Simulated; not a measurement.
**Two-dimensional strain map in MgCl2**

Theory: DFT r2SCAN, scalar-relativistic, plane waves, PAW. Settings: plane waves to 500 eV, k-mesh 9×9×4 (Γ-centred), Gaussian smearing 0.05 eV. No spin polarisation. Energies are free energies at this smearing, counted from the undisturbed cell; pressure is positive in compression.

Reference structure (as given, not relaxed at this level; it stands at 0.2 GPa; this form isn't the usual structure):

```xyz
3
Lattice="3.6410 0.0000 0.0000 -1.8205 3.1532 0.0000 0.0000 0.0000 5.9270" Properties=species:S:1:pos:R:3 pbc="T T T"
Mg    0.0000    0.0000    0.0000
Cl    0.0000    2.1021    1.3632
Cl    1.8205    1.0511    4.5638
```

The cell holds layers and no dispersion correction was added, so their binding is poorly described.

The cell is strained by p along both x and y and by q along z, fractional coordinates fixed. Points are written (p, q).

Energy above the undisturbed cell in meV/atom (a dash: not computed):

```csv
p \ q,-0.050,-0.025,0.000,0.050
-0.050,95.6,68.4,49.7,35.5
0.000,15.7,–,0.0,9.3
0.050,29.6,–,35.7,61.6
```

Pressure in GPa:

| p \ q | -0.050 | -0.025 | 0.000 | 0.050 |
| --- | --- | --- | --- | --- |
| -0.050 | 10.6 | 8.5 | 6.7 | 3.6 |
| 0.000 | 2.7 | – | 0.2 | -1.8 |
| 0.050 | -2.2 | – | -3.8 | -5.0 |

Gap on the k-mesh in eV:

| p \ q | -0.050 | -0.025 | 0.000 | 0.050 |
| --- | --- | --- | --- | --- |
| -0.050 | 7.33 | 7.32 | 7.27 | 6.87 |
| 0.000 | 6.38 | – | 6.39 | 6.37 |
| 0.050 | 5.58 | – | 5.62 | 5.62 |

Timing: 10 of the runs behind this (r2SCAN single point; inputs of 3 atoms) took 11 to 14 s of wall time each (median 11 s), on one thread (processor not recorded). The program was a development build.
